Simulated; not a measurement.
**ZrS (Fm-3m), random displacements**

Method: DFT PBEsol, scalar-relativistic, plane waves, PAW. The runs took a 420 eV cutoff, a Γ-centred 12×12×12 mesh and Gaussian smearing (0.15 eV). No spin polarisation. Energies are free energies at this smearing, counted from the undisturbed cell; pressure is positive in compression.

The starting cell (relaxed at this level; it needn't be the usual structure):

```
Zr S
1.0
     5.16615    0.00000    0.00000
     0.00000   -5.16615    0.00000
     0.00000    0.00000   -5.16615
Zr S
4 4
Direct
  0.00000 0.00000 0.00000
  0.50000 0.50000 0.00000
  0.50000 0.00000 0.50000
  0.00000 0.50000 0.50000
  0.50000 0.00000 0.00000
  0.00000 0.50000 0.00000
  0.00000 0.00000 0.50000
  0.50000 0.50000 0.50000
```

The atoms are displaced (Å, in the unstrained cell):

| atom | ux | uy | uz |
| --- | --- | --- | --- |
| Zr1 | -0.103 | 0.075 | 0.065 |
| Zr2 | 0.082 | 0.138 | -0.290 |
| Zr3 | -0.047 | -0.030 | 0.197 |
| Zr4 | 0.267 | -0.089 | -0.283 |
| S5 | 0.004 | 0.100 | 0.319 |
| S6 | 0.076 | -0.108 | 0.129 |
| S7 | -0.185 | 0.013 | -0.420 |
| S8 | -0.095 | -0.100 | 0.282 |

Strain (Voigt, engineering shear): (0.0019, 0.0064, -0.0015, -0.0132, -0.0087, 0.0172).

Q: What are the energy change, the stress and the forces?

A: ΔE = 642.5 meV/atom; stress (xx, yy, zz, yz, xz, xy; compression positive) (5.22, -1.54, 51.38, 1.70, 3.53, 0.29) GPa.
| atom | Fx (eV/Å) | Fy | Fz |
| --- | --- | --- | --- |
| Zr1 | 0.91 | -1.08 | -7.75 |
| Zr2 | 0.59 | 0.96 | 9.91 |
| Zr3 | -0.85 | -0.61 | 1.08 |
| Zr4 | -2.52 | 0.63 | 5.03 |
| S5 | -0.85 | 0.10 | -1.77 |
| S6 | -0.25 | 1.55 | -5.59 |
| S7 | 0.80 | -0.99 | 8.54 |
| S8 | 2.18 | -0.55 | -9.45 |

Cost: 1 run of about 7.2 core-minutes, on Intel Xeon Processor @ 2.70GHz (shared hosts).